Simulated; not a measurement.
Ti3Sn: one input, then a changed one

The cell is the one relaxed in the Materials Project (mp-570691), not relaxed further here; entries there can be hypothetical.

First run: DFT, r2SCAN, PAW with the program's default frozen-core files, scalar-relativistic.

Command: `dft run input.yaml --threads 1 --pin off --max-ram 4096MiB --backend cpu --events-out ev --progress --plain --runs-dir out` The run took 30 s on 1 thread of Intel(R) Xeon(R) Processor @ 2.50GHz (Skylake/Cascade Lake) (shared host), peak memory 0.59 GiB.

```yaml
crystal:
  lattice:
    - [4.15692889, 0.0, 0.0]
    - [0.0, 4.15692889, 0.0]
    - [0.0, 0.0, 4.15692889]
  atoms:
    - { symbol: Ti, position: [0.5, 0.5, 0.0] }
    - { symbol: Ti, position: [0.5, 0.0, 0.5] }
    - { symbol: Ti, position: [0.0, 0.5, 0.5] }
    - { symbol: Sn, position: [0.0, 0.0, 0.0] }
kpoints:
  mp_grid: { grid: [8, 8, 8] }
  band_path:
    path:
      - [0.0, 0.0, 0.0]
      - [0.0, 0.5, 0.0]
      - [0.5, 0.5, 0.0]
      - [0.0, 0.0, 0.0]
      - [0.5, 0.5, 0.5]
      - [0.0, 0.5, 0.0]
      - [0.5, 0.5, 0.5]
      - [0.5, 0.5, 0.0]
    npoints: 5
scf:
  occupations: { method: fermi_dirac, width: 0.03 }
hamiltonian:
  xc: r2scan
  pseudopotentials: { kind: paw }
output:
  forces: true
  stress: true
  eigenvalues: true
  efg: { contact_densities: true }
```

Result: converged; pressure -0.19 GPa; no gap on the k mesh; 7 SCF iterations.

No spin–orbit coupling, which matters for the heavy atoms here.

The input is then changed:

```diff
@@ -10,5 +10,5 @@
     - { symbol: Sn, position: [0.0, 0.0, 0.0] }
 kpoints:
-  mp_grid: { grid: [8, 8, 8] }
+  mp_grid: { grid: [12, 12, 12] }
   band_path:
     path:
```

(1) What does the second run give?

Answers

(1) It converged; energy at zero smearing -1.4 meV/atom from the first run; pressure -0.20 GPa; no gap on the k mesh; 7 SCF iterations.
